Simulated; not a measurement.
Write the native input for the program that does the following.

```yaml
Task: single point
Functional: PBE
Potentials_or_basis: built-in PAW
Cutoff: "420 eV (not typed: the program's choice for these potentials)"
k_mesh: 8 × 8 × 8
Occupations: gaussian, width 0.015 eV
Spin: collinear spin, ferromagnetic start
Starting_moments: "[1.0, 0.0] μB"
```

YbP:

```
Yb P
1.0
     0.00000    2.77575    2.77575
     2.77575    0.00000    2.77575
     2.77575    2.77575    0.00000
Yb P
1 1
Direct
  0.50000 0.50000 0.50000
  0.00000 0.00000 0.00000
```

One way to write it, as run:

input.yaml

```yaml
crystal:
  lattice:
    - [0.0, 2.77575, 2.77575]
    - [2.77575, 0.0, 2.77575]
    - [2.77575, 2.77575, 0.0]
  atoms:
    - { symbol: Yb, position: [0.5, 0.5, 0.5], spin: 1.0 }
    - { symbol: P, position: [0.0, 0.0, 0.0] }
hamiltonian:
  xc: pbe
  pseudopotentials: { kind: paw }
magnetization:
  spin_polarized: true
kpoints:
  mp_grid: { grid: [8, 8, 8] }
scf:
  occupations: { method: gaussian, width: 0.015 }
output:
  forces: true
  stress: true
  eigenvalues: true
```

Potentials or basis: built-in PAW.

Command:

```console
$ dft run input.yaml --threads 2 --pin off --max-ram 5632MiB --backend cpu --events-out ev --progress --plain --runs-dir out
```

Results of the run:

```
Pressure               : 2.3 GPa
Band gap on the k mesh : none (metal or under the smearing width)
Net moment             : 0.24 μB per cell
Absolute moment        : 0.24 μB per cell
Site moments           : Yb +0.20; P +0.02 μB
```

Caveat: spin-orbit coupling is left out, which moves the levels of the heavy elements; without U or exact exchange the f levels are misplaced, which can close gaps and shift moments and volumes.

Run time: 6.3 s on 2 threads of AMD EPYC 7R43 64-Core Processor (Zen 3), with other jobs on the host, peak memory 0.39 GiB.
